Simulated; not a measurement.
**GaAs under changes of volume**

One of the cells (19.890 Å³/atom); the others are scaled copies at fixed shape and fractional positions:

```xyz
2
Lattice="2.6751 0.0000 0.0000 0.0000 5.2695 0.0000 0.0000 0.0000 2.8221" Properties=species:S:1:pos:R:3 pbc="T T T"
As    0.0000    0.0000    0.0017
Ga    0.0000    2.6347    1.8326
```

Measurements of this composition are mostly on another form, of space group No. 216.

- Program: an electronic-structure code
- Functional: HSE06
- Potentials or basis: built-in PAW
- Cutoff: 420 eV (not typed: the program's choice for these potentials)
- k mesh: 6 × 4 × 6
- Occupations: fermi-dirac, width 0.05 eV
- Spin: no spin polarisation

```csv
volume (Å³/atom),energy over the lowest point (meV/atom),pressure (GPa),largest force (eV/Å)
18.697,?,?,?
19.095,0.88,1.1,0.082
19.493,0.00,-0.3,0.091
19.890,2.42,-1.6,0.100
20.288,7.86,-2.8,0.109
20.686,16.00,-3.8,0.114
21.084,26.49,-4.8,0.116
```

Question: What does the run at 18.697 Å³/atom give?

Answer: Energy over the lowest point 5.57 meV/atom; pressure 2.8 GPa; largest force 0.074 eV/Å.

Worked out: A Birch-Murnaghan fit of order 3 (a polynomial in V^(-2/3)) to the other rows has its minimum at 19.39 Å³/atom with B0 = V·E''(V) = 67 GPa and B' = 4.5 at fixed shape and positions, which overstates the stiffness. It gives 5.53 meV/atom at 18.697 Å³/atom, against the run's 5.57, and -dE/dV = 2.7 GPa, against 2.8.

Energies are extrapolated to zero smearing.

Caveats: all runs use coarse meshes; the PAW data sets come from PBE, with cores solved anew for the run's functional, which leaves a small shift of forces and pressure; the thresholds are loose for stress.

Run times: 7 timed runs behind this (HSE06 single point; inputs of 2 atoms) took 21 to 48 s of wall time each (median 23 s), on one NVIDIA H100 GPU, with 2 threads of AMD EPYC 7R13 (Zen 3). The hosts were shared with other jobs. The program was a development build.
